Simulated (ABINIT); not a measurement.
The system is Ti3Ag.

```
CELL_PARAMETERS angstrom
4.18700 0.00000 0.00000
0.00000 4.18700 0.00000
0.00000 0.00000 3.95000
ATOMIC_POSITIONS crystal
Ag 0.00000 0.00000 0.00000
Ti 0.50000 0.50000 0.00000
Ti 0.50000 0.00000 0.50000
Ti 0.00000 0.50000 0.50000
```

- Program: ABINIT 10.8.3 (patched build)
- Task: relaxation of cell and atoms
- Functional: LDA
- Potentials or basis: JTH PAW LDA v2.0
- Cutoff: 463 eV
- k mesh: 7 × 7 × 7
- Occupations: fermi-dirac, width 0.05 eV
- Spin: no spin polarisation

At the start: pressure -9.8 GPa; volume 17.31 Å³/atom.

Question: How do energy, volume and symmetry change on relaxing?

Answer: Over 10 steps the energy falls by 51.2 meV/atom and the volume is 15.89 Å³/atom (-8.2 %); space group Pm-3m (No. 221, to 0.05 Å).

The path:
```tsv
step	energy change (eV)	largest force (eV/Å)	pressure (GPa)	volume (Å³)
1	0.0000	0.0000	-9.78	69.25
2	-0.1078	0.0000	-6.77	67.20
3	-0.1906	0.0000	1.07	63.06
4	-0.1927	0.0000	0.06	63.53
5	-0.1939	0.0000	-0.16	63.63
6	-0.2009	0.0000	-0.96	64.03
7	-0.2039	0.0000	-0.75	63.93
8	-0.2049	0.0000	-0.20	63.67
9	-0.2049	0.0000	-0.01	63.58
10	-0.2049	0.0000	0.00	63.58
```

Final structure:
```
Ag Ti
1.0
     3.99125    0.00000    0.00000
     0.00000    3.99125    0.00000
     0.00000    0.00000    3.99105
Ag Ti
1 3
Direct
  0.00000 0.00000 0.00000
  0.50000 0.50000 0.00000
  0.50000 0.00000 0.50000
  0.00000 0.50000 0.50000
```

Time and hardware: the LDA cell relaxation behind this (4 atoms in its input) needed 5.6 min of wall time on 4 MPI ranks of Arm Neoverse N1. The command was `mpirun --bind-to none -np 4 abinit run.abi > log 2>&1`. The host was shared with other jobs, which can slow a run.
